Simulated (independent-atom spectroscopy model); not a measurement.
**CaMg₂As₂: X-ray fluorescence**

Material: CaMg₂As₂, density 3.406 g/cm³ (from a cell in the Crystallography Open Database). Simulated primary fluorescence of a thick homogeneous sample (Sherman equation, xraylib cascade cross sections); no secondary enhancement or detector response. Only a fixed set of main lines is modelled (Kα, Kβ; from Sc Lℓ, Lη, Lα, Lβ1-4,6,15, Lγ1-3; from Gd Mα and Mβ, which are rough), and Siegbahn partners within 80 eV are merged at their weighted mean. Lines under 1 keV or 0.3 % are left out.

Conditions: 15 keV photons, incidence 45°, take-off 45° from the surface.

```
energy (keV)  assignment  relative intensity  depth (μm)
       3.690    Ca Kα1,2                0.49         3.8
      10.532    As Kα1,2               100.0          19
      11.724    As Kβ1,3                16.2          21
      11.864      As Kβ2                0.60          21
```

The depth is the 1/e sampling depth of each line in this geometry.

Problem. How do the shares of the listed intensity compare with the atomic fractions?

Solution. As: 99.6 % of the intensity, 40.0 % of the atoms; Ca: 0.4 % of the intensity, 20.0 % of the atoms. Excitation, fluorescence yield and absorption in the matrix differ from line to line. No peak is listed for Mg (not excited, outside the range or under the cut).
